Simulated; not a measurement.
## LaN under changes of volume

One of the cells (18.666 Å³/atom); the others are scaled copies at fixed shape and fractional positions:

```xyz
4
Lattice="4.4585 0.0000 0.0000 0.0000 4.4585 0.0000 0.0000 0.0000 3.7561" Properties=species:S:1:pos:R:3 pbc="T T T"
La    0.0000    2.2292    2.7739
La    2.2292    0.0000    0.9822
N     0.0000    0.0000    0.0000
N     2.2292    2.2292    0.0000
```

The cell comes from a database or a generator and needn't be the stable form of this composition.

| Item | Value |
| --- | --- |
| Program | unnamed code |
| Functional | PBE |
| Potentials or basis | built-in PAW |
| Cutoff | 420 eV (not typed: the program's choice for these potentials) |
| k mesh | 6 × 6 × 7 |
| Occupations | fermi-dirac, width 0.05 eV |
| Spin | no spin polarisation |

| volume (Å³/atom) | energy over the lowest point (meV/atom) | pressure (GPa) | gap on the mesh (eV) | largest force (eV/Å) |
| --- | --- | --- | --- | --- |
| 17.546 | 24.93 | 7.6 | 1.69 | 0.747 |
| 17.919 | 10.62 | 4.8 | 1.69 | 0.472 |
| 18.293 | 2.50 | 2.2 | 1.69 | 0.216 |
| 18.666 | 0.00 | 0.0 | 1.69 | 0.021 |
| 19.039 | ? | ? | ? | ? |
| 19.413 | 9.66 | -4.0 | 1.61 | 0.446 |
| 19.786 | 20.89 | -5.7 | 1.53 | 0.635 |

Task: What does the run at 19.039 Å³/atom give?

Result: Energy over the lowest point 2.55 meV/atom; pressure -2.1 GPa; gap on the mesh 1.69 eV; largest force 0.241 eV/Å.

Worked out: A Birch-Murnaghan fit of order 3 (a polynomial in V^(-2/3)) to the other rows has its minimum at 18.66 Å³/atom with B0 = V·E''(V) = 109 GPa and B' = 4.1 at fixed shape and positions, which overstates the stiffness. It gives 2.54 meV/atom at 19.039 Å³/atom, against the run's 2.55, and -dE/dV = -2.1 GPa, against -2.1. A parabola through the other rows of the gap, of slope -2.08 eV per unit of ln V there, gives 1.65 eV, against the run's 1.69.

Energies are extrapolated to zero smearing.

Caveats: odd divisions of the mesh miss points on the zone boundary, where band edges often lie, so the gap on the mesh can be too wide; spin-orbit coupling is left out, which moves the levels of the heavy elements.

A mesh can miss the band edges.

Cost: 7 timed runs behind this (PBE single point; inputs of 4 atoms) needed 2.5 to 3.5 s of wall time each (median 2.8 s), on 2 threads of Intel Xeon at 2.7 GHz. Launch command: `dft run input.yaml --threads 2 --pin off --max-ram 5120MiB --backend cpu --events-out ev --progress --plain --runs-dir out`. The hosts were shared, so the times are rough. The program was a development build.
